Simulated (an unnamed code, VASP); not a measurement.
**AlAs: VASP beside the unnamed code**

```
CELL_PARAMETERS angstrom
3.92069 0.00000 0.00000
-1.96034 3.39542 0.00000
0.00000 0.00000 6.44353
ATOMIC_POSITIONS crystal
As 0.66667 0.33333 0.87532
As 0.33333 0.66667 0.37532
Al 0.66667 0.33333 0.50068
Al 0.33333 0.66667 0.00068
```

Change from the starting cell: volume scaled by 0.94.

Alike in both runs: task single point; functional PBE; k mesh 8 × 8 × 4; occupations fermi-dirac, width 0.05 eV; no spin polarisation.

|  | VASP | unnamed code |
| --- | --- | --- |
| version | VASP 6.6.1 | unnamed code |
| potentials or method | VASP PAW PBE potentials, release 64 (As, Al) | unnamed-code PAW |
| plane-wave cutoff (eV) | 520 | 420 |
| valence electrons in the cell | 16 | 36 |

```tsv
	VASP	unnamed code	unnamed code less VASP
gap on the k mesh at the Fermi level (eV)	1.70	1.71	+0.014
least direct gap on the mesh (eV)	1.98	1.99	+0.008
pressure (GPa)	7.7	7.4	-0.24
rms of the force components (eV/Å)	0.014	0.014	-0.0005
```

Atom by atom the forces differ by 0.001 eV/Å (rms over components). The two sets of potentials don't hold the same shells in valence.

A k mesh can miss the band edges.

How long it took:

- unnamed code: 3.9 s of wall time on 2 threads of an Intel Xeon at 2.7 GHz, started by `dft run input.yaml --threads 2 --pin off --max-ram 5120MiB --backend cpu --events-out ev --progress --plain --runs-dir out`.

Each run was timed once on a shared host, so it is rough. A time includes anything else that the run computed. The unnamed code was a development build. These times show the scale of the cost.
